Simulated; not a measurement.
# CaHg2: strain energy, fitted

CaHg2, P6/mmm, a = 4.902 Å, c = 3.503 Å. The structure is a Materials Project entry; whether it is the stable form wasn't checked. The program: PBEsol, PAW, 420 eV, Γ-centred 12×12×12 mesh on 3 atoms, Gaussian smearing 0.10 eV; no spin polarisation. Series: biaxial strain in the a-b plane, c and atoms relaxed; x is the strain in per cent. y is the free energy over the unstrained cell, V0 = 24.303 Å³/atom.

| x (%) | y (meV/atom) |
| --- | --- |
| -3.0 | 23.96 |
| -2.0 | 10.31 |
| -1.0 | 2.48 |
| 0.0 | 0.00 |
| 1.0 | 2.32 |
| 2.0 | ? |
| 3.0 | 19.67 |

Q: Fit y = c2 x² + c3 x³ to the other rows, turn c2 into a modulus, and predict the missing energy.

A: Least squares on the rows shown. y = 2.4232 x² − 0.079349 x³. In eV per unit strain² c2 is 24.23; M is the biaxial modulus (E = M V0 ε²): 24.23 × 160.2 / (24.303) = 160 GPa. At x = 2.0 the fit asked for gives 9.06 meV/atom. The run gave 9.04 meV/atom, so the fit is 0.02 meV/atom too high, within twice the rms miss on the fitted rows (0.02 meV/atom).

Spin–orbit coupling is left out, which can shift energies with elements as heavy as these.

Wall time of the runs with 3 atoms in the input, where recorded: PBEsol single point, 15 s; PBEsol cell relaxation (6 runs), 34 to 58 s each. They ran on one thread (processor not recorded). Each time covers all that its run computed. The program was a development build.
